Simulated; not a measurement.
Input of a run:

input.yaml

```yaml
crystal:
  lattice:
    - [0.0, 2.732, 2.732]
    - [2.732, 0.0, 2.732]
    - [2.732, 2.732, 0.0]
  atoms:
    - { symbol: As, position: [0.5, 0.5, 0.5] }
    - { symbol: Sc, position: [0.0, 0.0, 0.0] }
hamiltonian:
  xc: rpbe
  pseudopotentials: { kind: paw }
kpoints:
  mp_grid: { grid: [8, 8, 8] }
scf:
  occupations: { method: gaussian, width: 0.1 }
output:
  forces: true
  stress: true
  eigenvalues: true
  write_density: true
  write_potential: true
  elf: true
  volumetric_format: npy
```

Potentials or basis: built-in PAW.

Run with:

```console
$ dft run input.yaml --threads 2 --pin off --max-ram 5632MiB --backend cpu --events-out ev --progress --plain --runs-dir out
```

Q: What does it give for the band gap on the k mesh?

A: None (metal or under the smearing width).

Q: What does it give for the pressure?

A: 3.4 GPa.

Caveat: the PAW data sets come from PBE, with cores solved anew for the run's functional, which leaves a small shift of forces and pressure.

Cost: a run of the RPBE single point behind this (2 atoms in its input) took 1.6 s of wall time on 2 threads of Intel Xeon Platinum 8259CL (Skylake/Cascade Lake), with a peak memory of 0.38 GiB. The host was shared with other jobs. The program was a development build.
